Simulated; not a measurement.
Input and command of a calculation (plane waves; scalar-relativistic PAW potentials unless the input names others):

```yaml
crystal:
  lattice:
    - [-1.3970212125, 1.9882291441, 4.1775228136]
    - [1.3970212125, -1.9882291441, 4.1775228136]
    - [1.3970212125, 1.9882291441, -4.1775228136]
  atoms:
    - { symbol: Pt, position: [0.6630918651, 0.6630918651, 0.0] }
    - { symbol: Pt, position: [0.3369081349, 0.3369081349, 0.0] }
    - { symbol: W, position: [0.0, 0.0, 0.0] }
basis:
  ecutwfc: 420
kpoints:
  mp_grid: { grid: [20, 20, 20] }
hamiltonian:
  xc: pbe
  hubbard: { sites: [{ species: Pt, l: d, u_eff: 6.0 }], double_counting: fll }
scf:
  occupations: { method: gaussian, width: 0.1 }
output:
  forces: true
  eigenvalues: true
  stress: true
```

```bash
dft run input.yaml --threads 1 --pin off --max-ram 2560MiB --backend cpu --events-out ev --progress --plain --runs-dir out
```

Abridged log:
```
Basis set: ecut = 420 eV, 895 PW (Γ), FFT grids on a1+a3, a2+a3, a3, exchange–correlation on 54×40×72 points (8 copies of the dense FFT grid, shifted against one another)
Bands: 30, of which v1, the nominal top of the filled ones, is band 25 counted from 1 (24 counted from 0)
Symmetry: 8 space group operations
k-points: 1166 of 8000
SCF iter   1: F=—  HF=-35427.121858 eV  |F-HF|=—  |Δ(HF+E_count)|=         —  Δρ=6.46e-2  dr2=2.02e0  ethr=3.10e-3  ⟨swp⟩=4.3  Hψ=116729  notcnv=0
SCF iter   2: F=—  HF=-35426.643945 eV  |F-HF|=—  |Δ(HF+E_count)|=   4.78e-1  Δρ=3.61e-2  dr2=5.80e-1  ethr=3.10e-3  ⟨swp⟩=2.0  Hψ=49211  notcnv=0  defer=646
SCF iter   3: F=—  HF=-35426.485939 eV  |F-HF|=—  |Δ(HF+E_count)|=   1.58e-1  Δρ=4.85e-3  dr2=4.58e-3  ethr=1.16e-3  ⟨swp⟩=2.2  Hψ=58448  notcnv=0  defer=646
SCF iter   4: F=—  HF=-35426.487474 eV  |F-HF|=—  |Δ(HF+E_count)|=   1.54e-3  Δρ=8.97e-4  dr2=3.54e-4  ethr=9.16e-6  ⟨swp⟩=2.1  Hψ=66428  notcnv=0  defer=622
SCF iter   5: F=—  HF=-35426.487426 eV  |F-HF|=—  |Δ(HF+E_count)|=   4.81e-5  Δρ=1.90e-4  dr2=9.67e-6  ethr=7.07e-7  ⟨swp⟩=2.0  Hψ=49499  notcnv=0  defer=622
SCF iter   6: F=—  HF=-35426.487428 eV  |F-HF|=—  |Δ(HF+E_count)|=   2.01e-6  Δρ=4.92e-5  dr2=1.32e-6  ethr=1.93e-8  ⟨swp⟩=2.4  Hψ=52447  notcnv=0  defer=620
SCF iter   7: F=—  HF=-35426.487428 eV  |F-HF|=—  |Δ(HF+E_count)|=   3.43e-9  Δρ=1.73e-5  dr2=2.09e-7  ethr=2.64e-9  ⟨swp⟩=2.1  Hψ=49704  notcnv=0  defer=620
SCF iter   8: F=-35426.487428 eV  HF=-35426.487428 eV  |F-HF|=1.27e-9  |Δ(HF+E_count)|=   2.10e-8  Δρ=3.18e-6  dr2=4.49e-9  ethr=2.00e-10  ⟨swp⟩=7.1  Hψ=123237  notcnv=0
SCF 1 converged in 8 iterations: F = -35426.487428 eV  dr2 = 4.49e-9
SCF converged after 8 iterations
Free energy (F): -35426.487428 eV
Harris-Foulkes:  -35426.487428 eV  (|F-HF|=1.27e-9)
Internal energy: -35426.479546 eV  (E = F + TS)
E sigma→0 (E₀):  -35426.483487 eV
Entropy (-TS):   -0.007882 eV (-2.627 meV/atom)
Fermi energy:    22.407647 eV
--- Forces (eV/Å), atoms counted from 1 ---
  atom   1  Pt     0.00000000     0.00000000     0.26211345
  atom   2  Pt     0.00000000     0.00000000    -0.26211345
  atom   3  W      0.00000000     0.00000000     0.00000000
--- Stress (GPa, compression-positive) ---
        5.023914       0.000000       0.000000
        0.000000       3.555431       0.000000
        0.000000       0.000000       4.372450
  P = ⅓ Tr σ = 4.3173 GPa (43.173 kbar)
Occupation matrices written to <dir>
```

Apart from outputs, empty bands and the relaxation, which only the reference makes, the input differs from a reference run on usual settings in hamiltonian.hubbard: not typed → {"sites": [{"species": "Pt", "l": "d", "u_eff": 6.0}], "double_counting": "fll"}. The reference, at the same geometry, ended its own course with pressure 0.02 GPa, largest force 0.001 eV/Å, no gap on the mesh. This run converged in 8 SCF iterations with an energy at zero smearing 1.8 eV/atom above the reference's (the Hamiltonian itself differs), pressure 4.32 GPa, largest force 0.262 eV/Å, no gap on the mesh.

The run took 110 s on 1 thread of Arm Neoverse V2, with other jobs on the host, peak memory 2.3 GiB.